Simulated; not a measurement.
Input and command of a calculation (plane waves; scalar-relativistic PAW potentials unless the input names others):

```yaml
crystal:
  lattice:
    - [1.0472323728, 3.291301743, 3.291301743]
    - [3.291301743, 1.0472323728, 3.291301743]
    - [3.291301743, 3.291301743, 1.0472323728]
  atoms:
    - { symbol: Zn, position: [0.0, 0.0, 0.0] }
    - { symbol: S, position: [0.75, 0.75, 0.75] }
basis:
  ecutwfc: 420
kpoints:
  mp_grid: { grid: [10, 9, 11] }
hamiltonian:
  xc: pbesol
scf:
  occupations: { method: gaussian, width: 0.05 }
  max_iter: 80
output:
  forces: true
  eigenvalues: true
  stress: true
```

```bash
dft run input.yaml --threads 1 --pin off --max-ram 2560MiB --backend cpu --events-out ev --progress --plain --runs-dir out
```

Abridged log:
```
Basis set: ecut = 420 eV, 729 PW (Γ), FFT grids on a1−a3, a2−a3, a3, exchange–correlation on 48×48×64 points (8 copies of the dense FFT grid, shifted against one another)
Bands: 13, of which v1, the nominal top of the filled ones, is band 9 counted from 1 (8 counted from 0)
Symmetry: 1 space group operations
k-points: 496 of 990 (time reversal used)
SCF iter   1: F=—  HF=-4165.376974 eV  |F-HF|=—  |Δ(HF+E_count)|=         —  Δρ=5.15e-3  dr2=1.57e-2  ethr=1.77e-3  ⟨swp⟩=6.1  Hψ=40370  notcnv=0
SCF iter   2: F=—  HF=-4165.375015 eV  |F-HF|=—  |Δ(HF+E_count)|=   1.96e-3  Δρ=4.51e-3  dr2=4.21e-3  ethr=8.72e-5  ⟨swp⟩=2.0  Hψ=16515  notcnv=0  defer=10
SCF iter   3: F=—  HF=-4165.373834 eV  |F-HF|=—  |Δ(HF+E_count)|=   1.18e-3  Δρ=2.91e-3  dr2=1.82e-3  ethr=2.34e-5  ⟨swp⟩=2.0  Hψ=12590  notcnv=0  defer=10
SCF iter   4: F=—  HF=-4165.372930 eV  |F-HF|=—  |Δ(HF+E_count)|=   9.04e-4  Δρ=7.57e-4  dr2=1.33e-4  ethr=1.01e-5  ⟨swp⟩=2.0  Hψ=9185  notcnv=0  defer=10
SCF iter   5: F=—  HF=-4165.372868 eV  |F-HF|=—  |Δ(HF+E_count)|=   6.24e-5  Δρ=1.45e-4  dr2=7.85e-6  ethr=7.41e-7  ⟨swp⟩=2.3  Hψ=9979  notcnv=0  defer=10
SCF iter   6: F=—  HF=-4165.372877 eV  |F-HF|=—  |Δ(HF+E_count)|=   9.25e-6  Δρ=2.13e-5  dr2=2.26e-7  ethr=4.36e-8  ⟨swp⟩=2.0  Hψ=10366  notcnv=0  defer=10
SCF iter   7: F=-4165.372877 eV  HF=-4165.372877 eV  |F-HF|=3.29e-9  |Δ(HF+E_count)|=   6.07e-8  Δρ=3.67e-6  dr2=4.55e-9  ethr=5.56e-10  ⟨swp⟩=5.1  Hψ=30670  notcnv=0
SCF 1 converged in 7 iterations: F = -4165.372877 eV  dr2 = 4.55e-9
SCF converged after 7 iterations
Free energy (F): -4165.372877 eV
Harris-Foulkes:  -4165.372877 eV  (|F-HF|=3.29e-9)
Internal energy: -4165.372170 eV  (E = F + TS)
E sigma→0 (E₀):  -4165.372523 eV
Entropy (-TS):   -0.000707 eV (-0.354 meV/atom)
Fermi energy:    7.196859 eV
--- Forces (eV/Å), atoms counted from 1 ---
  atom   1  Zn    -0.74894503    -0.75426252    -0.75145993
  atom   2  S      0.74896589     0.75428270     0.75148179
--- Stress (GPa, compression-positive) ---
       19.599839     -11.083751     -11.019169
      -11.083751      19.720122     -11.073138
      -11.019169     -11.073138      19.637359
  P = ⅓ Tr σ = 19.6524 GPa (196.524 kbar)
```

**Question.** What is wrong with this input?

**Answer.** The fault is a mesh that breaks the symmetry (kpoints.mp_grid.grid: [10, 10, 10] → [10, 9, 11], the first being the value of the sound run). Setting it back cures it. The log, from which this was withheld above, says: «Warning: crystal.symmetry: narrowed to the stabiliser of the k-point mesh — unitary ops 6 → 1; excluded 5 operations that carry a point of the 10×9×11 mesh (shift [0, 0, 0]) off the mesh (the run samples exactly the mesh kpoints.mp_grid names, as under crystal.symmetry.detect: false, and its converged state has the mesh's symmetry, not the crystal's; ε∞ …» The run converged all the same, with an energy at zero smearing 2.43 meV/atom above the reference's, pressure 19.65 GPa, largest force 1.302 eV/Å, no gap on the mesh, so convergence alone doesn't show that an input is right. A reference run from the same start on usual settings converged with pressure 19.44 GPa, largest force 1.362 eV/Å, no gap on the mesh.

It took 22 s on 1 thread of Arm Neoverse V2, with other jobs on the host, peak memory 0.55 GiB.